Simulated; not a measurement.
input.yaml for SrGa2

```yaml
crystal:
  lattice:
    - [4.3078587094, 0.0, 0.0]
    - [-2.1539293547, 3.7307150782, 0.0]
    - [0.0, 0.0, 4.80054429]
  atoms:
    - { symbol: Sr, position: [0.0, 0.0, 0.0] }
    - { symbol: Ga, position: [0.3333333333, 0.6666666667, 0.5] }
    - { symbol: Ga, position: [0.6666666667, 0.3333333333, 0.5] }
basis:
  ecutwfc: 500
kpoints:
  mp_grid: { grid: [6, 6, 4] }
hamiltonian:
  xc: pbe
scf:
  occupations: { method: gaussian, width: 0.1 }
  max_iter: 30
  convergence: { dr2_threshold: "1e-11 eV" }
output:
  forces: true
  stress: true
  eigenvalues: true
```

Command:

```bash
dft run input.yaml --threads 1 --pin off --max-ram 1331MiB --backend cpu --events-out ev --progress --plain --runs-dir out
```

Output, shortened (HF is the Harris–Foulkes energy, dr2 the density residual in eV):

```text
Pseudopotential: Sr, paw, valence charge 10, recommended cutoff 420 eV (normal)
Pseudopotential: Ga, paw, valence charge 13, recommended cutoff 420 eV (normal)
Crystal: 3 atoms, lattice volume = 77.151 Å³
Basis set: ecut = 500 eV, 1967 PW (Γ), exchange–correlation on 64×64×72 points (8 copies of the dense FFT grid, shifted against one another)
Bands: 22, of which v1, the nominal top of the filled ones, is band 18 counted from 1 (17 counted from 0)
Symmetry: 24 space group operations
Space group: P6/mmm (ITA 191), of the structure as read, at distance tolerance 4.3e-5 Å
k-points: 21 of 144
Initial density: superposition of atomic densities, corrected by the library's trained network
SCF iter   1: HF=-11111.732212 eV  Δρ=1.98e-3  dr2=6.41e-3
SCF iter   2: HF=-11111.731782 eV  Δρ=1.28e-3  dr2=1.37e-3
SCF iter   3: HF=-11111.731835 eV  Δρ=6.25e-4  dr2=3.50e-4
SCF iter   4: HF=-11111.731729 eV  Δρ=3.05e-4  dr2=1.06e-4
   ...
SCF iter   9: HF=-11111.731746 eV  Δρ=3.56e-7  dr2=1.62e-10
SCF iter  10: HF=-11111.731746 eV  Δρ=9.78e-8  dr2=1.24e-11
SCF iter  11: F=-11111.731746 eV  HF=-11111.731746 eV  Δρ=2.71e-8  dr2=5.69e-13
SCF 1 converged in 11 iterations: F = -11111.731746 eV  dr2 = 5.69e-13
SCF converged after 11 iterations
Free energy (F): -11111.731746 eV
E sigma→0 (E₀):  -11111.725747 eV
Entropy (-TS):   -0.011997 eV (-3.999 meV/atom)
Fermi energy:    8.073224 eV
--- Forces (eV/Å), atoms counted from 1 ---
  atom   1  Sr    -0.00000000     0.00000000     0.00000000
  atom   2  Ga     0.00000000     0.00000000    -0.00000000
  atom   3  Ga     0.00000000     0.00000000     0.00000000
--- Stress (GPa, compression-positive) ---
        1.459867      -0.000000       0.000000
       -0.000000       1.459867       0.000000
        0.000000       0.000000       0.417732
  P = ⅓ Tr σ = 1.1125 GPa (11.125 kbar)
```

These settings were drawn at random to show what each does; none of the numbers is a converged property of the crystal.

Timing: of two timed runs behind this (PBE single point; inputs of 3 atoms), the shorter needed 4.7 s of wall time and the longer 7 s, on one thread (processor not recorded). The program was a development build.
